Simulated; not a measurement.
# Mn3SnN: single point with PBE

The system is Mn3SnN.

```
Sn Mn N
1.0
     4.06000    0.00000    0.00000
     0.00000    4.06000    0.00000
     0.00000    0.00000    4.06000
Sn Mn N
1 3 1
Direct
  0.00000 0.00000 0.00000
  0.50000 0.50000 0.00000
  0.50000 0.00000 0.50000
  0.00000 0.50000 0.50000
  0.50000 0.50000 0.50000
```

| Quantity | Value |
| --- | --- |
| Program | unnamed code |
| Task | single point |
| Functional | PBE |
| Potentials or basis | built-in PAW |
| Cutoff | 420 eV (not typed: the program's choice for these potentials) |
| k mesh | 7 × 7 × 7 |
| Occupations | fermi-dirac, width 0.05 eV |
| Spin | collinear spin, ferromagnetic start |
| Starting moments | [0.0, 4.0, 4.0, 4.0, 0.0] μB |

* Pressure: -5.5 GPa
* Band gap on the k mesh: none (metal or under the smearing width)
* Net moment: 8.39 μB per cell
* Absolute moment: 8.94 μB per cell
* Site moments: Sn -0.11; Mn +2.52; N -0.06 μB

Levels at points of the mesh, in eV from the Fermi level:
Spin up:
```tsv
k point	band 33	band 34	band 35	band 36	band 37	band 38	band 39	band 40
(0.00, 0.00, 0.00)	-0.86	-0.72	-0.72	-0.72	0.55	0.55	0.55	0.73
```
Spin down:
| k point | band 26 | band 27 | band 28 | band 29 | band 30 | band 31 |
| --- | --- | --- | --- | --- | --- | --- |
| (0.00, 0.00, 0.00) | -1.44 | -1.44 | 0.50 | 0.50 | 0.50 | 0.91 |

It took 20 s on 2 threads of Intel(R) Xeon(R) Platinum 8375C CPU @ 2.90GHz (Ice Lake), on a shared host, peak memory 0.7 GiB.

Caveat: the magnetic or orbital state may not be the lowest; only a ferromagnetic start was run, and an antiferromagnetic order may lie lower in energy. With open d or f shells a metallic result of PBE can be an artefact of self-interaction; +U or a hybrid may open a gap.
